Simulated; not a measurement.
# Gradients around a point defect in PbS with Sn replacing Pb

Defect: Sn replacing Pb, neutral cell, 24 atoms; a supercell of PbS (space group Cmcm) built from a computed structure from the Materials Project (it need not be an observed phase), with all atoms left at the host's positions.

Space group Amm2 (No. 38); a = 8.5586, b = 12.4797, c = 11.9826 Å.

```
site  Wyckoff  site symmetry       x       y       z
  Sn       2b            mm2  0.5000  0.5000  0.7028
 Pb2       2a            mm2  0.0000  0.5000  0.7028
 Pb3       4e            m..  0.5000  0.6667  0.2028
 Pb4       4d            m..  0.0000  0.6667  0.2028
 Pb7       4c            .m.  0.7500  0.5000  0.9639
 Pb9       8f              1  0.7500  0.6667  0.4639
 S13       2b            mm2  0.5000  0.5000  0.4785
 S14       2a            mm2  0.0000  0.5000  0.4785
 S15       4e            m..  0.5000  0.6667  0.9785
 S16       4d            m..  0.0000  0.6667  0.9785
 S19       4c            .m.  0.7500  0.5000  0.1881
 S21       8f              1  0.7500  0.6667  0.6881
```

One atom of each set is listed; the run and its k-mesh use a cell of 24 atoms with edges of 8.65, 11.98, 8.56 Å.

The numbers come from a DFT calculation (PBE, plane waves and PAW, scalar-relativistic, 420 eV cutoff, Γ-centred 3×3×2 k-points, Fermi–Dirac smearing 0.01 eV).

V_zz is the principal component of the electric field gradient with the largest magnitude, η = (V_xx − V_yy)/V_zz and C_Q = eQV_zz/h.

Moments used: Q(33S) = -69.40 mb. A dash for C_Q marks nuclei without such a moment.

The last gradient column comes from a run on the pure host: its own cell of 4 atoms at the same lattice, PBE, 8×8×8 k-points, atoms as given. Small differences can come from the two k-meshes.

Problem. What gradients do the nuclei at and around the defect feel?

Solution. The run is not spin-polarised.

```json
{"site": "Sn", "atoms alike": "1", "distance (Å)": "0.00", "to the next image (Å)": "8.56", "V_zz (10²¹ V/m²)": "-11.91", "η": "0.06", "C_Q (MHz)": "–", "V_zz (η) in the pure host": "Pb -23.2 (0.12)"}
{"site": "S13", "atoms alike": "1", "distance (Å)": "2.69", "to the next image (Å)": "7.06", "V_zz (10²¹ V/m²)": "1.66", "η": "0.33", "C_Q (MHz)": "-2.78", "V_zz (η) in the pure host": "-0.43 (0.86)"}
{"site": "S21", "atoms alike": "4", "distance (Å)": "2.99", "to the next image (Å)": "6.75", "V_zz (10²¹ V/m²)": "0.61", "η": "0.87", "C_Q (MHz)": "-1.03", "V_zz (η) in the pure host": "-0.43 (0.86)"}
{"site": "Pb7", "atoms alike": "2", "distance (Å)": "3.79", "to the next image (Å)": "7.14", "V_zz (10²¹ V/m²)": "-22.7", "η": "0.08", "C_Q (MHz)": "–", "V_zz (η) in the pure host": "-23.2 (0.12)"}
{"site": "S15", "atoms alike": "2", "distance (Å)": "3.90", "to the next image (Å)": "4.95", "V_zz (10²¹ V/m²)": "-0.47", "η": "0.54", "C_Q (MHz)": "0.790", "V_zz (η) in the pure host": "-0.43 (0.86)"}
{"site": "Pb9", "atoms alike": "4", "distance (Å)": "4.13", "to the next image (Å)": "5.63", "V_zz (10²¹ V/m²)": "-23.0", "η": "0.09", "C_Q (MHz)": "–", "V_zz (η) in the pure host": "-23.2 (0.12)"}
{"site": "Pb3", "atoms alike": "2", "distance (Å)": "4.16", "to the next image (Å)": "6.34", "V_zz (10²¹ V/m²)": "-24.1", "η": "0.09", "C_Q (MHz)": "–", "V_zz (η) in the pure host": "-23.2 (0.12)"}
{"site": "Pb4", "atoms alike": "2", "distance (Å)": "5.97", "to the next image (Å)": "5.97", "V_zz (10²¹ V/m²)": "-22.9", "η": "0.09", "C_Q (MHz)": "–", "V_zz (η) in the pure host": "-23.2 (0.12)"}
{"site": "S19", "atoms alike": "2", "distance (Å)": "6.20", "to the next image (Å)": "6.53", "V_zz (10²¹ V/m²)": "-0.34", "η": "0.12", "C_Q (MHz)": "0.570", "V_zz (η) in the pure host": "-0.43 (0.86)"}
```

The nearest sites are listed, then the nearest (where missing) and the farthest of each element, and those where the tensor moves most: 9 of 12 sites, with |V_zz| up to 23.2 on the others.

Against the pure host, among the host's own atoms, the gradient tensor moves most on S13 at 2.69 Å, by 1.26 along its most changed direction (V_zz from -0.43 to 1.66, now along another axis); on S19, the farthest listed (6.20 Å), it moves by 0.24. On S13 and S21 the largest value lies along another axis than in the host, so the two V_zz can't be compared directly.

The impurity has 5 S at 2.69–2.99 Å. Its isomer shift, from the density at the nucleus and a line fitted to measured compounds (rms miss 0.12 mm/s), is 3.55 mm/s against SnO₂, with ΔE_Q = 0.99 mm/s.

The defect repeats with the cell of 24 atoms, so it feels its images. Pb4 and S19 lie about as near to a second image as to the first, so V_zz and η there (zeros too) aren't those beside a lone defect. Spin–orbit coupling is left out, which by the program's warning shifts gradients at and beside heavy atoms such as Pb by some per cent, and by up to a factor of two. The neighbours have not yet relaxed around the defect (largest force 0.46 eV/Å), and relaxing can change the values around it severalfold. Where η is near 1 the sign of V_zz means little.

Of two timed runs behind this (inputs of 4 to 24 atoms), the shorter took 25 s of wall time and the longer 2.2 min, on one thread of Arm Neoverse V1 or Arm Neoverse V2. Launch command: `dft run input.yaml --threads 1 --pin off --max-ram 3072MiB --backend cpu --events-out ev --progress --plain --runs-dir out`. The machines were shared with other jobs. The program was a development build.
